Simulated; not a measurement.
Crystal: TiPd.

```
Pd Ti
1.0
     3.18000    0.00000    0.00000
     0.00000    3.18000    0.00000
     0.00000    0.00000    3.18000
Pd Ti
1 1
Cartesian
  0.0000 0.0000 0.0000
  1.5900 1.5900 1.5900
```

Base run:

- Program: an electronic-structure code
- Functional: RPBE
- Potentials or basis: all-electron LAPW, scalar-relativistic
- Cutoff: 254 eV (chosen from the basis error)
- Basis error allowed: 0.001 eV/atom
- k mesh: 8 × 8 × 8
- Occupations: gaussian, width 0.02 eV
- Spin: no spin polarisation

Its results: band gap on the k mesh none (metal or under the smearing width); pressure 3.3 GPa.

The run is repeated on the same cell with these changes: functional from RPBE to PBE; occupations from gaussian, width 0.02 eV to gaussian, width 0.013 eV. What comes out?

Band gap on the k mesh none (metal or under the smearing width); pressure -0.4 GPa.

Run times: of two timed runs behind this (inputs of 2 atoms), the shorter needed 6.5 s of wall time and the longer 7.9 s, on one thread of Intel Xeon 6975P-C (Granite Rapids) or Intel Xeon Platinum 8488C (Sapphire Rapids). The hosts were shared, and the program was a development build.
